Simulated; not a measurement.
# Field gradients of CaGeO3 from run to run

Cell of run 1: a structure deposited in the COD.

```yaml
crystal:
  lattice:
    - [5.26880, 0.00000, 0.00000]
    - [0.00000, 7.44520, 0.00000]
    - [0.00000, 0.00000, 5.26070]
  atoms:
    - { symbol: Ca, position: [0.02830, 0.25000, 0.99490] }
    - { symbol: Ca, position: [0.97170, 0.75000, 0.00510] }
    - { symbol: Ca, position: [0.47170, 0.75000, 0.49490] }
    - { symbol: Ca, position: [0.52830, 0.25000, 0.50510] }
    - { symbol: Ge, position: [0.50000, 0.00000, 0.00000] }
    - { symbol: Ge, position: [0.50000, 0.50000, 0.00000] }
    - { symbol: Ge, position: [0.00000, 0.00000, 0.50000] }
    - { symbol: Ge, position: [0.00000, 0.50000, 0.50000] }
    - { symbol: O, position: [0.49160, 0.25000, 0.06060] }
    - { symbol: O, position: [0.50840, 0.75000, 0.93940] }
    - { symbol: O, position: [0.00840, 0.75000, 0.56060] }
    - { symbol: O, position: [0.99160, 0.25000, 0.43940] }
    - { symbol: O, position: [0.28300, 0.03200, 0.71570] }
    - { symbol: O, position: [0.71700, 0.53200, 0.28430] }
    - { symbol: O, position: [0.21700, 0.96800, 0.21570] }
    - { symbol: O, position: [0.78300, 0.46800, 0.78430] }
    - { symbol: O, position: [0.71700, 0.96800, 0.28430] }
    - { symbol: O, position: [0.28300, 0.46800, 0.71570] }
    - { symbol: O, position: [0.78300, 0.03200, 0.78430] }
    - { symbol: O, position: [0.21700, 0.53200, 0.21570] }
```

Atom numbers follow the list; atoms alike are taken as one site, whose name carries the number of the first.

Relaxed positions (PBE, cell held):

```
CELL_PARAMETERS angstrom
5.26880 0.00000 0.00000
0.00000 7.44520 0.00000
0.00000 0.00000 5.26070
ATOMIC_POSITIONS crystal
Ca 0.03916 0.25000 0.99221
Ca 0.96084 0.75000 0.00779
Ca 0.46084 0.75000 0.49221
Ca 0.53916 0.25000 0.50779
Ge 0.50000 0.00000 0.00000
Ge 0.50000 0.50000 0.00000
Ge 0.00000 0.00000 0.50000
Ge 0.00000 0.50000 0.50000
O 0.48636 0.25000 0.07420
O 0.51364 0.75000 0.92580
O 0.01364 0.75000 0.57420
O 0.98636 0.25000 0.42580
O 0.28921 0.03850 0.70970
O 0.71079 0.53850 0.29030
O 0.21079 0.96150 0.20970
O 0.78921 0.46150 0.79030
O 0.71079 0.96150 0.29030
O 0.28921 0.46150 0.70970
O 0.78921 0.03850 0.79030
O 0.21079 0.53850 0.20970
```

All runs are DFT with the program (plane waves and PAW, scalar-relativistic unless spin–orbit coupling is named, Γ-centred meshes, Fermi–Dirac smearing where given) in this cell.

Run 1: PBE, atoms as given; 420 eV, 4×3×4 k-points, smearing 0.02 eV.
Run 2: PBE, atoms relaxed; 420 eV, 4×3×4 k-points, smearing 0.02 eV.
Run 3: r2SCAN, at the relaxed atoms; 500 eV, 4×3×4 k-points, smearing 0.02 eV.

```json
{"run": "1", "Ca V_zz (η)": "-2.13 (0.94)", "Ge V_zz (η)": "0.54 (0.59)", "O9 V_zz (η)": "11.39 (0.06)", "O13 V_zz (η)": "11.27 (0.02)"}
{"run": "2", "Ca V_zz (η)": "-2.46 (0.66)", "Ge V_zz (η)": "0.50 (0.52)", "O9 V_zz (η)": "11.55 (0.10)", "O13 V_zz (η)": "11.43 (0.04)"}
{"run": "3", "Ca V_zz (η)": "?", "Ge V_zz (η)": "?", "O9 V_zz (η)": "?", "O13 V_zz (η)": "?"}
```

V_zz in 10²¹ V/m².

(1) Estimate the row of run 3.

## Answers

(1) Ca: -2.52 (0.68); Ge: 0.51 (0.53); O9: 11.77 (0.09); O13: 11.65 (0.03). It lies nearest to run 2, from whose tensors on these sites it differs by 0.23 at most (largest principal value of the difference, on O13). Taken one at a time, the positions of the atoms (as given or relaxed) move the tensors on these sites by up to 0.40 (largest principal value of the change, on Ca), the functional (r2SCAN with its higher cutoff) by 0.23 (O13).

In run 1 the atoms aren't at the calculated equilibrium (largest force 0.31 eV/Å). The cell isn't the equilibrium one in runs 1, 2 (calculated pressure 8, 8 GPa), and the entry's cell may itself be off.

Run times: 3 timed runs behind this (inputs of 20 atoms) needed 33 to 91 s of wall time each, on one thread of Arm Neoverse V2. Launch command: `dft run input.yaml --threads 1 --pin off --max-ram 3072MiB --backend cpu --events-out ev --progress --plain --runs-dir out`. The hosts were shared, and the program was a development build.
